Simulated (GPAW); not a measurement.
Here is a GPAW 26.7.0 calculation.

The input run.py:

```python
from ase import Atoms
from ase.calculators.mixing import SumCalculator
from ase.filters import FrechetCellFilter
from ase.io import write
from ase.optimize import BFGS
from dftd3.ase import DFTD3
from gpaw import GPAW, PW, setup_paths

setup_paths.insert(0, '.')

atoms = Atoms(['Pt', 'Se', 'Se'],
              cell=[[3.724, 0.0, 0.0],
                    [-1.862, 3.2250786037, 0.0],
                    [0.0, 0.0, 5.062]],
              scaled_positions=[[0.0, 0.0, 0.0],
                                [0.6666666667, 0.3333333333, 0.75],
                                [0.3333333333, 0.6666666667, 0.25]],
              pbc=True)

calc = GPAW(mode=PW(600),
            xc='PBEsol',
            kpts={'size': (7, 7, 5), 'gamma': True},
            occupations={'name': 'fermi-dirac', 'width': 0.05},
            nbands=26,
            convergence={'density': 1e-05, 'forces': 0.0001},
            maxiter=150,
            txt='gpaw.txt')
atoms.calc = SumCalculator([calc, DFTD3(method='pbesol', damping='d3bj')])
opt = BFGS(FrechetCellFilter(atoms), trajectory='relax.traj', logfile='-')
done = opt.run(fmax=0.02, steps=60)
calc.write('gs.gpw')
write('result.traj', atoms)
print('Converged:', done)
print('Cell:', atoms.cell.cellpar().round(4))
print('Volume:', round(atoms.get_volume(), 4))
print(atoms.get_scaled_positions().round(5))
```

Potentials or basis: PAW data sets generated in the run's folder for this functional, pw.

Command:

```sh
$ gpaw-setup -f PBEsol Pt Se
$ OMP_NUM_THREADS=1 python run.py
```

(1) Predict the relaxed volume.

(2) What does it give for the space group after relaxing (to 0.05 Å)?

Results:

(1) 18.75 Å³/atom.

(2) P-3m1 (No. 164).

Caveat: the real-space grid changes only in steps as the cell moves; pairwise dispersion overbinds metals, which lowers pressure and volume.

Cost: a run of the PBEsol+D3(BJ) cell relaxation behind this (3 atoms in its input) took 6 min (wall time) on one thread of AMD EPYC 7R43 (Zen 3). The host was shared with other jobs.
